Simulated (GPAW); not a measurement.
Runs of GPAW 26.7.0 on TaSe2. The structure is trigonal, space group P-3m1 (No. 164). The conventional cell has a = 3.510 Å, b = 3.510 Å, c = 6.600 Å, α = 90.00°, β = 90.00°, γ = 120.00°. Ta (site symmetry -3m) has 6 Se at 2.60 Å as nearest neighbours. Around Se (site symmetry 3m) lie 3 Ta at 2.60 Å. The cell is a database's computed one.

| task | level | potentials or basis | cell | smearing | optimizer | fmax | max steps | convergence | eigensolver | gap on the mesh (eV) | pressure (GPa) | relaxed volume (Å³/atom) | largest force (eV/Å) |
| --- | --- | --- | --- | --- | --- | --- | --- | --- | --- | --- | --- | --- | --- |
| relaxation of cell and atoms | RPBE+D4 | the program's PAW data sets (release 1.2.1) made for this functional, pw | relaxed | fermi-dirac 0.05 eV | LBFGS | 0.02 eV/Å | 40 | density=1e-05 forces=0.0001 | - | none | 0.0 | (a) | - |
| relaxation of cell and atoms | BLYP | PAW data sets generated in the run's folder for this functional, pw | relaxed | fermi-dirac 0.05 eV | FIRE | 0.05 eV/Å | 60 | density=1e-05 forces=0.0001 | davidson | none | -0.1 | (b) | 0.01 |
| single point | PBE | GPAW PAW data sets (gpaw-data 1.2.1), pw | as given | gaussian 0.012 eV | - | - | - | - | - | none | 1.4 | - | 0.34 |
| band structure | r2SCAN | GPAW PAW data sets (gpaw-data 1.2.1), pw | as given | fermi-dirac 0.05 eV | - | - | - | - | - | - | 0.0 | - | 0.03 |
| relaxation of cell and atoms | revPBE+D3(BJ) | the program's PAW data sets (release 1.2.1) made for this functional, pw | relaxed to 2 GPa | fermi-dirac 0.05 eV | LBFGS | 0.02 eV/Å | 40 | density=1e-05 forces=0.0001 | - | none | 1.9 | - | 0.01 |

Alike in all rows: no spin polarisation; k mesh 9 × 9 × 4; cutoff (eV) 600.

Task: Estimate the missing entries.

Result: (a) 20.82; (b) 28.57.

Caveats: the real-space grid changes only in steps as the cell moves (some runs); the volume moved by over 15 % at a fixed basis, so the end points are rough (some runs); this functional lacks dispersion, which binds the layers, so the pressure and a relaxed spacing across them are unreliable, and here the layers came unbound (some runs); this functional lacks dispersion, which binds the layers, so the pressure and a relaxed spacing across them are unreliable (some runs); the PAW data sets were made with another functional, which shifts forces and pressure a little (some runs); spin-orbit coupling is left out, which moves the levels of the heavy elements (some runs).

A k mesh can miss the band edges, and the runs leave out spin-orbit coupling on Se, Ta.

A gap of «none» marks a metal or a gap under the smearing width.

Wall-clock times with 3 atoms in the input: PBE single point, 40 s; r2SCAN band structure, 3.7 min; revPBE+D3(BJ) cell relaxation, 6.2 min; RPBE+D4 cell relaxation, 15 min; BLYP cell relaxation, 24 min. They ran on one thread of Arm Neoverse V1. This isn't a like-for-like benchmark. The hosts were shared with other jobs.
